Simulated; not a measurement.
# Sc2Al: one candidate structure, part 2 of 2

Where does Sc2Al go from the start given, CaC2 type (I4/mmm, No. 139)?

DFT PBE, scalar-relativistic, plane waves, PAW.

### 4 Full relaxation (candidate A)

Input file input.yaml:

```yaml
crystal:
  lattice:
    - [-1.579181957, 1.579181957, 6.3982204823]
    - [1.579181957, -1.579181957, 6.3982204823]
    - [1.579181957, 1.579181957, -6.3982204823]
  atoms:
    - { symbol: Sc, position: [0.6548376306, 0.6548376306, 0.0] }
    - { symbol: Sc, position: [0.3451623694, 0.3451623694, 0.0] }
    - { symbol: Al, position: [0.0, 0.0, 0.0] }
basis:
  ecutwfc: 420
kpoints:
  mp_grid: { grid: [20, 20, 20] }
hamiltonian:
  xc: pbe
scf:
  occupations: { method: gaussian, width: 0.1 }
output:
  forces: true
  stress: true
  eigenvalues: true
relax:
  adjacent_minimum: "off"
  f_tol: 0.01
  max_steps: 80
  cell: { stress_tol: 0.05 }
```

Launch:

```console
$ dft run input.yaml --threads 1 --pin off --max-ram 2560MiB --backend cpu --events-out ev --progress --plain --runs-dir out
```

What it wrote:

```text
Warning: RAYON_NUM_THREADS=1 ignored (pool sized by the plan → 1); use --threads N
basis.fft_grid_basis auto: the FFT boxes are laid along the combinations [[1, 0, 1], [0, 1, 1], [0, 0, 1]] of the cell's own vectors, 3.158, 3.158 and 6.777 Å long. The dense box has 24×24×48 points. Along the cell's own vectors, as sized, it would have 48×48×48, 4.00 times as many. Of the 16 symmetry operations that the crystal satisfies within crystal.symmetry.tolerance (time reversal apart; of a slab, those that keep its plane) the dense box along the cell's own vectors carries 16, and the one as laid loses 12 of those. basis.fft_grid_basis: typed keeps the cell's own vectors: state it where this run's energies or levels are differenced outside the engine with another run's, or held beside a run that keeps those vectors.
Engine: dft, x86_64-unknown-linux-gnu
Pseudopotentials: kind: paw
Pseudopotential: Sc, paw, valence charge 11, recommended cutoff 420 eV (normal), Sc.paw
Pseudopotential: Al, paw, valence charge 3, recommended cutoff 420 eV (normal), Al.paw
Functional definition: PBE
  parameter kappa = 0.804
  parameter beta = 0.06672455060314922
  exchange = pbe_x(kappa = kappa, mu = beta*pi^2/3)
  correlation = pbe_c(beta = beta)
Crystal: 3 atoms, lattice volume = 63.824 Å³
Basis set: ecut = 420 eV, 1249 PW (Γ), FFT grids on a1+a3, a2+a3, a3, exchange–correlation on 48×48×96 points (8 copies of the dense FFT grid, shifted against one another)
Bands: 17, of which v1, the nominal top of the filled ones, is band 13 counted from 1 (12 counted from 0)
Symmetry: 16 space group operations
Space group: I4/mmm (ITA 139), of the structure as read, at distance tolerance 4.0e-5 Å
k-points: 641 of 8000
Non-local potential: Sc, projectors of the file, l = 0: 3, l = 1: 2, l = 2: 3, l = 3: 1
Non-local potential: Al, projectors of the file, l = 0: 2, l = 1: 2, l = 2: 1
PAW form: soft (Blöchl's): semilocal exchange-correlation on the pseudo side does not see the compensation charge
PAW one-centre angular grid: Sc, 590 points (default); XC on 64 Gauss nodes
PAW one-centre angular grid: Al, 110 points (default); XC on 64 Gauss nodes
Initial density: superposition of atomic densities (neutral atoms: chi_scale 0, normalization atom), corrected by the library's trained network
Initial wavefunctions: pseudopotential atomic-orbital guess
Functional: x = pbe(κ = 0.804, μ = 0.2195149727645171), c = pbe(β = 0.06672455060314922)
SCF iter   1: F=—  HF=-4810.051386 eV  |F-HF|=—  |Δ(HF+E_count)|=         —  Δρ=2.76e-3  dr2=2.80e-3  ethr=1.77e-3  ⟨swp⟩=4.7  Hψ=47728  notcnv=0
preconditioner: auto → Kerker (q_TF=auto, 2.334 Å⁻¹)  [metal: Δε(μ)=0.003 eV  Ē_g=3.570 eV  σ=0.100 eV  W_gap=0.02  n_scr=12 (ndim 8)  ℏωp=13.9 eV  f_vac=0.000  D(μ)=2.93/eV (n_scr^D=24)]
SCF iter   2: F=—  HF=-4810.051230 eV  |F-HF|=—  |Δ(HF+E_count)|=   1.56e-4  Δρ=1.56e-3  dr2=9.83e-4  ethr=1.12e-5  ⟨swp⟩=1.6  Hψ=17280  notcnv=0
SCF iter   3: F=—  HF=-4810.051260 eV  |F-HF|=—  |Δ(HF+E_count)|=   2.90e-5  Δρ=2.56e-4  dr2=4.82e-5  ethr=3.93e-6  ⟨swp⟩=1.1  Hψ=11086  notcnv=0
SCF iter   4: F=—  HF=-4810.051233 eV  |F-HF|=—  |Δ(HF+E_count)|=   2.63e-5  Δρ=6.27e-5  dr2=2.21e-6  ethr=1.93e-7  ⟨swp⟩=1.2  Hψ=11137  notcnv=0
iter 5 did not close the SCF: its close was put off for the readings that it lacked (scf_convergence_deferred on its scf_iter line)
SCF iter   5: F=-4810.051233 eV  HF=-4810.051233 eV  |F-HF|=1.65e-8  |Δ(HF+E_count)|=   9.04e-8  Δρ=1.22e-5  dr2=6.31e-8  ethr=8.86e-9  ⟨swp⟩=1.1  Hψ=10964  notcnv=0
SCF iter   6: F=-4810.051233 eV  HF=-4810.051233 eV  |F-HF|=9.80e-10  |Δ(HF+E_count)|=   2.45e-8  Δρ=2.43e-6  dr2=3.72e-9  ethr=2.52e-10  ⟨swp⟩=1.9  Hψ=34706  notcnv=0
SCF 1 converged in 6 iterations: F = -4810.051233 eV  dr2 = 3.72e-9
relax step   1: F+E_penalty+E_count = -4810.05123335 eV  Δ(F+E_penalty+E_count) = +0.000e0 eV  max|allowed force component| = 4.424e-2 eV/Å  Δτ_max = 0.0000 Å  P = +0.081 GPa  Ω = 63.824 Å³  (6 SCF iters, dr2 threshold 1.00e-7 eV, accepted)
Crystal: 3 atoms, lattice volume = 64.060 Å³
Initial density: handed on by an earlier stage of this run
Initial wavefunctions: those handed on with the density
iter 1 solved again at ethr=3.33e-5 eV; its pass at ethr=3.10e-3 eV (dr2=8.34e-3 eV) is discarded
SCF iter   1: F=—  HF=-4810.052907 eV  |F-HF|=—  |Δ(HF+E_count)|=         —  Δρ=1.35e-3  dr2=8.32e-3  ethr=3.33e-5  ⟨swp⟩=1.0  Hψ=61400  notcnv=0
preconditioner: auto → Kerker (q_TF=auto, 2.332 Å⁻¹)  [metal: Δε(μ)=0.001 eV  Ē_g=3.579 eV  σ=0.100 eV  W_gap=0.01  n_scr=12 (ndim 8)  ℏωp=13.9 eV  f_vac=0.000  D(μ)=2.79/eV (n_scr^D=24)]
SCF iter   2: F=—  HF=-4810.052048 eV  |F-HF|=—  |Δ(HF+E_count)|=   8.59e-4  Δρ=7.63e-4  dr2=2.93e-3  ethr=3.33e-5  ⟨swp⟩=1.0  Hψ=10899  notcnv=0
SCF iter   3: F=—  HF=-4810.051575 eV  |F-HF|=—  |Δ(HF+E_count)|=   4.73e-4  Δρ=8.33e-5  dr2=1.38e-5  ethr=1.17e-5  ⟨swp⟩=2.0  Hψ=12957  notcnv=0
SCF iter   4: F=—  HF=-4810.051543 eV  |F-HF|=—  |Δ(HF+E_count)|=   3.17e-5  Δρ=2.69e-5  dr2=5.83e-7  ethr=5.54e-8  ⟨swp⟩=2.0  Hψ=13540  notcnv=0
iter 5 did not close the SCF: its close was put off for the readings that it lacked (scf_convergence_deferred on its scf_iter line)
SCF iter   5: F=-4810.051543 eV  HF=-4810.051543 eV  |F-HF|=1.04e-8  |Δ(HF+E_count)|=   1.57e-7  Δρ=5.76e-6  dr2=2.80e-8  ethr=2.33e-9  ⟨swp⟩=2.0  Hψ=13797  notcnv=0
SCF iter   6: F=-4810.051543 eV  HF=-4810.051543 eV  |F-HF|=1.84e-10  |Δ(HF+E_count)|=   6.30e-9  Δρ=9.42e-7  dr2=7.18e-10  ethr=1.12e-10  ⟨swp⟩=2.1  Hψ=34499  notcnv=0
SCF 2 converged in 6 iterations: F = -4810.051543 eV  dr2 = 7.18e-10
relax step   2: F+E_penalty+E_count = -4810.05154294 eV  Δ(F+E_penalty+E_count) = -3.096e-4 eV  max|allowed force component| = 3.622e-2 eV/Å  Δτ_max = 0.0129 Å  P = -0.095 GPa  Ω = 64.060 Å³  energy of the carried Pulay correction = -5.059e-5 eV  (6 SCF iters, dr2 threshold 1.22e-7 eV, accepted)
Crystal: 3 atoms, lattice volume = 63.948 Å³
iter 1 solved again at ethr=5.21e-6 eV; its pass at ethr=3.10e-3 eV (dr2=1.30e-3 eV) is discarded
SCF iter   1: F=—  HF=-4810.052090 eV  |F-HF|=—  |Δ(HF+E_count)|=         —  Δρ=5.47e-4  dr2=1.30e-3  ethr=5.21e-6  ⟨swp⟩=1.0  Hψ=60548  notcnv=0
preconditioner: auto → Kerker (q_TF=auto, 2.333 Å⁻¹)  [metal: Δε(μ)=0.002 eV  Ē_g=3.562 eV  σ=0.100 eV  W_gap=0.01  n_scr=12 (ndim 8)  ℏωp=13.9 eV  f_vac=0.000  D(μ)=2.88/eV (n_scr^D=24)]
SCF iter   2: F=—  HF=-4810.051957 eV  |F-HF|=—  |Δ(HF+E_count)|=   1.33e-4  Δρ=3.05e-4  dr2=4.43e-4  ethr=5.19e-6  ⟨swp⟩=1.0  Hψ=10898  notcnv=0
SCF iter   3: F=—  HF=-4810.051886 eV  |F-HF|=—  |Δ(HF+E_count)|=   7.10e-5  Δρ=3.14e-5  dr2=2.26e-6  ethr=1.77e-6  ⟨swp⟩=2.0  Hψ=12888  notcnv=0
SCF iter   4: F=—  HF=-4810.051857 eV  |F-HF|=—  |Δ(HF+E_count)|=   2.92e-5  Δρ=1.06e-5  dr2=8.81e-8  ethr=9.05e-9  ⟨swp⟩=2.0  Hψ=13604  notcnv=0
iter 5 did not close the SCF: its close was put off for the readings that it lacked (scf_convergence_deferred on its scf_iter line)
SCF iter   5: F=-4810.051857 eV  HF=-4810.051857 eV  |F-HF|=2.02e-9  |Δ(HF+E_count)|=   2.82e-8  Δρ=2.16e-6  dr2=4.37e-9  ethr=3.53e-10  ⟨swp⟩=2.0  Hψ=13742  notcnv=0
SCF iter   6: F=-4810.051857 eV  HF=-4810.051857 eV  |F-HF|=2.64e-11  |Δ(HF+E_count)|=   1.17e-9  Δρ=3.41e-7  dr2=9.82e-11  ethr=1.75e-11  ⟨swp⟩=2.0  Hψ=30448  notcnv=0
SCF 3 converged in 6 iterations: F = -4810.051857 eV  dr2 = 9.82e-11
relax step   3: F+E_penalty+E_count = -4810.05185700 eV  Δ(F+E_penalty+E_count) = -3.141e-4 eV  max|allowed force component| = 5.259e-3 eV/Å  Δτ_max = 0.0051 Å  P = -0.000 GPa  Ω = 63.948 Å³  energy of the carried Pulay correction = -2.666e-5 eV  (6 SCF iters, dr2 threshold 1.03e-7 eV, accepted)
Crystal: 3 atoms, lattice volume = 63.939 Å³
Basis set: ecut = 420 eV, 1241 PW (Γ), FFT grids on a1+a3, a2+a3, a3, exchange–correlation on 48×48×96 points (8 copies of the dense FFT grid, shifted against one another)
iter 1 solved again at ethr=2.26e-7 eV; its pass at ethr=3.10e-3 eV (dr2=5.65e-5 eV) is discarded
SCF iter   1: F=—  HF=-4810.051944 eV  |F-HF|=—  |Δ(HF+E_count)|=         —  Δρ=1.42e-4  dr2=5.43e-5  ethr=2.26e-7  ⟨swp⟩=2.0  Hψ=69489  notcnv=0
preconditioner: auto → Kerker (q_TF=auto, 2.333 Å⁻¹)  [metal: Δε(μ)=0.002 eV  Ē_g=3.566 eV  σ=0.100 eV  W_gap=0.01  n_scr=12 (ndim 8)  ℏωp=13.9 eV  f_vac=0.000  D(μ)=2.85/eV (n_scr^D=24)]
SCF iter   2: F=—  HF=-4810.051910 eV  |F-HF|=—  |Δ(HF+E_count)|=   3.42e-5  Δρ=8.19e-5  dr2=1.73e-5  ethr=2.17e-7  ⟨swp⟩=1.0  Hψ=10904  notcnv=0
SCF iter   3: F=—  HF=-4810.051906 eV  |F-HF|=—  |Δ(HF+E_count)|=   4.09e-6  Δρ=1.39e-5  dr2=3.69e-7  ethr=6.92e-8  ⟨swp⟩=1.8  Hψ=12292  notcnv=0
SCF iter   4: F=—  HF=-4810.051906 eV  |F-HF|=—  |Δ(HF+E_count)|=   4.77e-7  Δρ=3.59e-6  dr2=9.36e-9  ethr=1.48e-9  ⟨swp⟩=1.9  Hψ=12422  notcnv=0
iter 5 did not close the SCF: its close was put off for the readings that it lacked (scf_convergence_deferred on its scf_iter line)
SCF iter   5: F=-4810.051906 eV  HF=-4810.051906 eV  |F-HF|=1.16e-9  |Δ(HF+E_count)|=   2.20e-9  Δρ=1.02e-6  dr2=1.60e-9  ethr=3.74e-11  ⟨swp⟩=2.8  Hψ=18979  notcnv=0
SCF iter   6: F=-4810.051906 eV  HF=-4810.051906 eV  |F-HF|=6.37e-12  |Δ(HF+E_count)|=  3.83e-10  Δρ=1.36e-7  dr2=1.64e-11  ethr=6.42e-12  ⟨swp⟩=2.0  Hψ=27476  notcnv=0
SCF 4 converged in 6 iterations: F = -4810.051906 eV  dr2 = 1.64e-11
relax step   4: F+E_penalty+E_count = -4810.05190602 eV  Δ(F+E_penalty+E_count) = -4.903e-5 eV  max|allowed force component| = 9.564e-4 eV/Å  Δτ_max = 0.0010 Å  P = +0.010 GPa  Ω = 63.939 Å³  energy of the carried Pulay correction = -2.460e-5 eV  (6 SCF iters, dr2 threshold 1.49e-8 eV, accepted)
Initial wavefunctions: pseudopotential atomic-orbital guess (no wavefunctions were taken with the density)
iter 1 solved again at ethr=6.44e-8 eV; its pass at ethr=3.10e-3 eV (dr2=1.61e-5 eV) is discarded
SCF iter   1: F=—  HF=-4810.051957 eV  |F-HF|=—  |Δ(HF+E_count)|=         —  Δρ=8.01e-6  dr2=5.04e-9  ethr=6.44e-8  ⟨swp⟩=3.0  Hψ=75290  notcnv=0
preconditioner: auto → Kerker (q_TF=auto, 2.333 Å⁻¹)  [metal: Δε(μ)=0.001 eV  Ē_g=3.567 eV  σ=0.100 eV  W_gap=0.01  n_scr=12 (ndim 8)  ℏωp=13.9 eV  f_vac=0.000  D(μ)=2.85/eV (n_scr^D=24)]
SCF iter   2: F=—  HF=-4810.051927 eV  |F-HF|=—  |Δ(HF+E_count)|=   2.96e-5  Δρ=4.08e-6  dr2=1.16e-9  ethr=2.01e-11  ⟨swp⟩=2.3  Hψ=19079  notcnv=0
SCF iter   3: F=—  HF=-4810.051927 eV  |F-HF|=—  |Δ(HF+E_count)|=   1.10e-8  Δρ=1.33e-6  dr2=1.30e-10  ethr=4.65e-12  ⟨swp⟩=2.8  Hψ=19189  notcnv=0
iter 4 did not close the SCF: its close was put off for the readings that it lacked (scf_convergence_deferred on its scf_iter line)
SCF iter   4: F=-4810.051927 eV  HF=-4810.051927 eV  |F-HF|=0.00e0  |Δ(HF+E_count)|=   1.23e-9  Δρ=8.83e-8  dr2=2.25e-12  ethr=1.00e-12  ⟨swp⟩=2.1  Hψ=14238  notcnv=0
iter 5 did not close the SCF: its close was put off for the readings that it lacked (scf_convergence_deferred on its scf_iter line)
SCF iter   5: F=-4810.051927 eV  HF=-4810.051927 eV  |F-HF|=0.00e0  |Δ(HF+E_count)|=    0.00e0  Δρ=2.07e-8  dr2=3.17e-13  ethr=1.00e-12  ⟨swp⟩=1.0  Hψ=10897  notcnv=0
iter 6 did not close the SCF: its close was put off for the readings that it lacked (scf_convergence_deferred on its scf_iter line)
SCF iter   6: F=-4810.051927 eV  HF=-4810.051927 eV  |F-HF|=0.00e0  |Δ(HF+E_count)|=  1.82e-12  Δρ=6.75e-9  dr2=4.58e-14  ethr=1.00e-12  ⟨swp⟩=1.0  Hψ=10897  notcnv=0
iter 7 did not close the SCF: its close was put off for the readings that it lacked (scf_convergence_deferred on its scf_iter line)
SCF iter   7: F=-4810.051927 eV  HF=-4810.051927 eV  |F-HF|=0.00e0  |Δ(HF+E_count)|=  1.82e-12  Δρ=1.83e-9  dr2=4.23e-15  ethr=1.00e-12  ⟨swp⟩=1.0  Hψ=10897  notcnv=0
SCF iter   8: F=-4810.051927 eV  HF=-4810.051927 eV  |F-HF|=9.09e-13  |Δ(HF+E_count)|=  9.09e-13  Δρ=7.50e-10  dr2=7.65e-16  ethr=1.00e-12  ⟨swp⟩=1.5  Hψ=24708  notcnv=0
SCF 5 converged in 8 iterations: F = -4810.051927 eV  dr2 = 7.65e-16
relax step   5: F+E_penalty+E_count = -4810.05192748 eV  Δ(F+E_penalty+E_count) = -2.146e-5 eV  max|allowed force component| = 9.607e-4 eV/Å  Δτ_max = 0.0000 Å  P = +0.010 GPa  Ω = 63.939 Å³  stress off target by 2.49e-2 GPa  SCF on the basis re-selected at this cell (its energy is not comparable with the rows above)  (8 SCF iters)
basis re-selected at this cell: Δ(F+E_penalty+E_count) = -2.146e-5 eV, ΔP = +0.000 GPa vs the last step (what re-selecting the basis moved, of the pressure what is left beyond the Pulay correction that the steps carried, after the strain that the cell walked since its last selection, with what the two solves' SCF thresholds leave and, on support functions, any second-order correction that the steps lacked; it is no measure of the basis error at this ecutwfc). This SCF's stress stands 2.49e-2 GPa from its target on what of the cell is left free (relax.cell.stress_tol is 5.00e-2 GPa) and its largest allowed force component is 9.61e-4 eV/Å (relax.f_tol is 1.00e-2 eV/Å): within both
SCF converged after 8 iterations
Free energy (F): -4810.051927 eV
Harris-Foulkes:  -4810.051927 eV  (|F-HF|=9.09e-13)
Internal energy: -4810.037675 eV  (E = F + TS)
E sigma→0 (E₀):  -4810.044801 eV
Entropy (-TS):   -0.014252 eV (-4.751 meV/atom)
Fermi energy:    9.101053 eV
--- Per-component energies (eV) ---
  E_band       = -325.797830
  E_kinetic    = 544.111477
  E_local      = -1845.097528  (includes V_loc(G=0)·N_el)
  E_nonlocal   = 176.624182
  E_hartree    = 660.803852
  E_xc         = -248.273691
  E_vxc        = -287.100812  (∫ρ·V_xc dr)
  E_paw        = -2378.489617  (= ΣΔE_a)
  E_vpaw       = -235.942873  (= ΣTr[D̂ρ^β])
  E_aug_tail   = 0.000019  (compensation charges beyond the density's cutoff)
  E_ewald      = -1719.716368
  E_smearing   = -0.014252  (= −TS)
  E_closure    = -0.000000  (closes the sum)
  Σ components = -4810.051927   (vs F -4810.051927, Δ=0.00e0)
--- Forces (eV/Å), atoms counted from 1 ---
  atom   1  Sc     0.00000000    -0.00000000    -0.00096065
  atom   2  Sc     0.00000000    -0.00000000     0.00096065
  atom   3  Al     0.00000000     0.00000000     0.00000000
  max |Σ_I F_I| component: 2.95e-17 eV/Å
--- Stress (GPa, compression-positive) ---
        0.024930       0.000000       0.000000
        0.000000       0.024930       0.000000
       -0.000000       0.000000      -0.020268
  P = ⅓ Tr σ = 0.0099 GPa (0.099 kbar)
--- Band table (eV; the first three rows and the last of 641) ---
  k-point 0: bands = ["-40.2753", "-40.2414", "-19.0008", "-18.8000", "-18.7777", "-18.7777", "-18.7254", "-18.7254", "1.5549", "5.8830", "6.4750", "8.9630", "9.5667", "10.5982", "10.8396", "11.3574", "11.3574"]
  k-point 1: bands = ["-40.2734", "-40.2404", "-18.9976", "-18.8101", "-18.7843", "-18.7733", "-18.7334", "-18.7311", "1.6306", "5.9607", "6.5298", "8.9964", "9.5499", "10.4854", "10.7146", "11.2961", "11.5381"]
  k-point 2: bands = ["-40.2682", "-40.2374", "-18.9888", "-18.8304", "-18.8034", "-18.7690", "-18.7561", "-18.7476", "1.8552", "6.1869", "6.6887", "9.0950", "9.4785", "10.2547", "10.5334", "11.1253", "11.5160"]
  k-point 640: bands = ["-40.2742", "-40.2424", "-18.9795", "-18.8221", "-18.7789", "-18.7789", "-18.7242", "-18.7242", "1.8442", "4.3887", "7.9871", "8.7905", "9.8151", "10.0299", "10.9394", "10.9394", "11.7574"]
--- Relaxed structure (4 steps of the walk, 4 accepted, 1 SCFs on fresh bases) ---
  F+E_penalty+E_count = -4810.05192748 eV   max|allowed force component| = 9.607e-4 eV/Å   (the final SCF, on the basis selected at the relaxed cell)
  cell:  # Å, volume = 63.9387 Å³
    - [-1.5841293967674863, 1.5841293967674863, 6.369749636666574]
    - [1.5841293967674863, -1.5841293967674863, 6.369749636666574]
    - [1.5841293967674863, 1.5841293967674863, -6.369749636666574]
  atoms:
    - { symbol: Sc, position: [0.6543049532728558, 0.6543049532728558, -7.825782979182244e-35] }
    - { symbol: Sc, position: [0.3456950467271443, 0.3456950467271443, -5.530561755688647e-35] }
    - { symbol: Al, position: [1.6832667995455488e-35, 1.349789414729921e-34, 1.5181160946844759e-34] }
```

It took 2 min on 1 thread of Intel Xeon Platinum 8488C (Sapphire Rapids), shared host; peak memory 1 GiB.

Step by step:

```
step  energy from step 1 (eV/cell)  largest force component (eV/Å)  pressure (GPa)  volume (Å³)
   1                        0.0000                          0.0442            0.08        63.82
   2                       -0.0003                          0.0362           -0.10        64.06
   3                       -0.0006                          0.0053            0.00        63.95
   4                       -0.0007                          0.0010            0.01        63.94
   5                       -0.0007                          0.0010            0.01        63.94
```

Step 1 is the start. Step 5 repeats the geometry before it on a plane-wave basis chosen anew for that cell, so its energy need not be comparable with the rows above.

Lengths and angles in the start's conventional setting:

|  | before | after | change |
| --- | --- | --- | --- |
| a (Å) | 3.158 | 3.168 | +0.3 % |
| b (Å) | 3.158 | 3.168 | +0.3 % |
| c (Å) | 12.796 | 12.739 | -0.4 % |
| volume (Å³/atom) | 21.27 | 21.31 | +0.2 % |
| shortest distance (Å) | 2.986 | 2.980 | -0.2 % |
| space group (0.01 Å) | I4/mmm | I4/mmm | same |

Forces and stress were held to the start's 16 operations: a distortion of lower symmetry was not tested.

### 5 Results

This closing draws on all 2 parts.

Formation energies count from the elements, computed with the same settings in runs not shown here.

Rows marked E are candidates relaxed earlier by the same steps.

```
candidate                                                                start  space group at the end  atoms  volume (Å³/atom)  energy above the lowest (meV/atom)  gap on the mesh (eV)  formation energy (eV/atom)
       E1  structure listed in a database for this formula (P6_3/mmc, No. 194)                P6_3/mmc      6             21.34                                 0.0                  0.00                      -0.350
        A                                          CaC2 type (I4/mmm, No. 139)                  I4/mmm      3             21.31                                43.1                  0.00                      -0.307
       E3                                            CaCl2 type (Pnnm, No. 58)                    Immm      3             22.94                               282.4                  0.00                      -0.068
       E2                              cubic Laves (C15) type (Fd-3m, No. 227)                   Fd-3m      6             22.20                               558.0                  0.00                      +0.208
```

**Reading.** E1 (P6_3/mmc) is lowest, 43 meV/atom under A. The ranking holds among these candidates alone. With -0.35 eV/atom the lowest lies under the elements, which doesn't yet make it stable against other compounds of them. Where forces pass 15 eV/Å atoms stand far too close, the PAW spheres overlap strongly and those numbers are rough.
